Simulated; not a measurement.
The system is SrFe2As2.

```
Sr As Fe
1.0
     0.00000    2.78915    6.14825
     2.75875    0.00000    6.14825
     2.75875    2.78915    0.00000
Sr As Fe
1 2 2
Cartesian
  0.0000 0.0000 0.0000
  2.7588 2.7891 7.8550
  2.7588 2.7891 4.4415
  1.3794 1.3946 3.0741
  4.1381 4.1837 9.2224
```

Base run:

- Program: an electronic-structure code
- Functional: PBEsol
- Potentials or basis: all-electron LAPW, scalar-relativistic
- Cutoff: 307 eV
- Density cutoff: 1227 eV
- Basis error allowed: 0.002 eV/atom
- k mesh: 7 × 7 × 7
- Occupations: fermi-dirac, width 0.05 eV
- Spin: collinear spin, ferromagnetic start
- Starting moments: [0.0, 0.0, 0.0, 3.0, 3.0] μB

Its results: pressure -5.6 GPa; net moment 0.00 μB per cell; site moments Sr -0.00; As +0.00; Fe -1.75, +1.75 μB; largest force 1.027 eV/Å.

Question: The run is repeated on the same cell with these changes: functional from PBEsol to LDA. What comes out?

Answer: Pressure -10.0 GPa; net moment 0.00 μB per cell; site moments Sr -0.00; As -0.00; Fe +1.41, -1.41 μB; largest force 1.509 eV/Å.

LDA binds more tightly than PBEsol, so the same cell stands under less pressure.

Caveats: forces of over 1 eV/Å show positions far from the minimum, so gaps and moduli don't describe the material at rest.

Not every run made on this cell is shown here.

Wall times with 5 atoms in the input: LDA band structure, 18 min; PBEsol band structure, 25 min. They ran on 4 threads of Intel Xeon at 2.5 GHz (Skylake/Cascade Lake). Launch command: `dft run input.yaml --threads 4 --pin off --max-ram 14336MiB --backend cpu --events-out ev --progress --plain --runs-dir out`. This isn't a like-for-like benchmark. The hosts were shared, and the program was a development build.
